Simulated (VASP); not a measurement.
# MnO₂, magnetic anisotropy: which settings are enough?

MnO₂, P-3m1 (no. 164), 3 atoms in the cell. PBE, DFT+U, spin-orbit coupling, magnetic anisotropy; PAW potentials Mn_pv, O (PBE set). VASP 6.6.1.

Wanted: anisotropy within 0.03 meV per magnetic atom.

U: 4 eV on Mn d; LDAUTYPE: 2.

POSCAR:
```
MnO2
1.0
    2.8565781804      0.0000000000      0.0000000000
   -1.4282890902      2.4738692722      0.0000000000
    0.0000000000      0.0000000000      4.6013740589
Mn O
1 2
Direct
    0.0000000000      0.0000000000      0.5000000000
    0.3333333333      0.6666666667      0.7062925700
    0.6666666667      0.3333333333      0.2937074300
```

The series start from Method: self-consistent; Symmetry (ISYM): -1; SCF threshold (eV): 1e-7; Cutoff (eV): 430; Smearing width (eV): 0.05; k-point spacing (1/Å): 0.38. Each series keeps the choices made before it, and each single choice may use up half of a tolerance. Times cover all steps of a run.

## Method

| Method | Anisotropy, largest deviation (meV per magnetic atom) | Time (s) |
|---|---|---|
| self-consistent | 0.000 | 216 |
| fixed density | 0.133 | 96 |

Chosen: self-consistent; no other choice that stays within half of the tolerance saves 30 % of the time.

## Symmetry (ISYM)

| Symmetry (ISYM) | Anisotropy, largest deviation (meV per magnetic atom) | Time (s) |
|---|---|---|
| -1 | 0.000 | 216 |
| 2 | 0.001 | 76 |

Chosen: 2, the fastest of those that stay within half of the tolerance.

## SCF threshold (eV)

| SCF threshold (eV) | Anisotropy, largest deviation (meV per magnetic atom) | Time (s) |
|---|---|---|
| 1e-5 | 0.003 | 43 |
| 1e-6 | 0.001 | 53 |
| 1e-7 | 0.003 | 76 |
| 1e-8 (reference) | 0.000 | 91 |

Chosen: 1e-5, the loosest value from which every tighter one stays within half of the tolerance.

## Cutoff (eV)

| Cutoff (eV) | Anisotropy, largest deviation (meV per magnetic atom) | Time (s) |
|---|---|---|
| 300 | 0.001 | 34 |
| 360 | 0.006 | 37 |
| 430 | 0.007 | 43 |
| 520 | 0.008 | 55 |
| 600 (reference) | 0.000 | 61 |

Chosen: 300.

## Smearing width (eV)

| Smearing width (eV) | Anisotropy, largest deviation (meV per magnetic atom) |
|---|---|
| 0.2 | 0.000 |
| 0.1 | 0.000 |
| 0.05 | 0.000 |
| 0.02 (reference) | 0.000 |

Chosen: 0.2.

## k-point spacing (1/Å)

| k-point spacing (1/Å) | Anisotropy, largest deviation (meV per magnetic atom) | Time (s) |
|---|---|---|
| 0.5 | 0.000 | 18 |
| 0.38 | 0.001 | 26 |
| 0.28 | 0.001 | 49 |
| 0.21 (reference) | 0.000 | 96 |

Chosen: 0.5.

## All choices together

| Input | Anisotropy, largest deviation (meV per magnetic atom) |
|---|---|
| settings of an ordinary ground state (naive) | 0.062 |
| chosen settings | 0.003 |
| reference settings throughout | 0.000 |

The tolerance is met.

The naive input against the chosen one: 7 × 7 × 4 k points instead of 6 × 6 × 3; PREC Normal instead of Accurate; ENCUT left to the program instead of 300; EDIFF 0.0001 instead of 1e-5; ISMEAR 1 instead of 0; LMAXMIX left to the program instead of 4; GGA_COMPAT left to the program instead of no; ISYM -1 instead of 2.

Values of the reference run: Anisotropy: 0, 0.2643 meV per magnetic atom, against the first axis.

## The input

INCAR.step1:
```
ALGO = Normal
EDIFF = 1E-5
ENCUT = 300
GGA = PE
GGA_COMPAT = F
ISMEAR = 0
ISPIN = 2
ISYM = 2
LASPH = T
LCHARG = T
LDAU = T
LDAUJ = 0 0
LDAUL = 2 -1
LDAUPRINT = 1
LDAUTYPE = 2
LDAUU = 4 0
LMAXMIX = 4
LORBIT = 11
LREAL = F
LWAVE = F
MAGMOM = 5 0 0
NBANDS = 22
NELM = 200
PREC = Accurate
SIGMA = 0.2
```

INCAR.step2, as INCAR.step1 but for:
```
- ALGO = Normal
- ISPIN = 2
- LCHARG = T
- MAGMOM = 5 0 0
- NBANDS = 22
+ ALGO = All
+ ICHARG = 1
+ LCHARG = F
+ LORBMOM = T
+ LSORBIT = T
+ MAGMOM = 0 0 5 0 0 0 0 0 0
+ NBANDS = 43
+ SAXIS = 0 0 1
```

INCAR.step3, as INCAR.step2 but for:
```
- SAXIS = 0 0 1
+ SAXIS = 1 0 0
```

KPOINTS:
```
Automatic mesh
0
Gamma
  6 6 3
  0 0 0
```

Commands (each step's output is kept before the next begins):
```
cat potpaw_PBE.64/Mn_pv/POTCAR potpaw_PBE.64/O/POTCAR > POTCAR
cp INCAR.step1 INCAR
mpirun -np 4 vasp_std > vasp.out
cp INCAR.step2 INCAR
mpirun -np 4 vasp_ncl > vasp.out
cp INCAR.step3 INCAR
mpirun -np 4 vasp_ncl > vasp.out
```

Limits: The dipole interaction of the moments (shape anisotropy) isn't included; these are results with U (4 eV on Mn d); one Mn atom in the cell forces ferromagnetic order, where such compounds are often antiferromagnetic.

The chosen input took VASP 6.6.1 18 s on 4 cores (Intel Xeon 6975P-C (Granite Rapids)), a shared host.

## An input that fails: too few bands

VASP's message: The number of bands is not sufficient to hold all electrons. I am sorry, but this calculation does not make sense. If you want to calculate only selected states, you need to set either EFERMI or EREF. EREF specifies around which energy states are supposed to be calculated. I found NBANDS = 16, NELECT = ….

Directions run: 2 becomes 0.

Changes against the starting input:
```
(step 2)
- NELM = 200
- NBANDS = 43
+ NELM = 60
+ NBANDS = 16
```
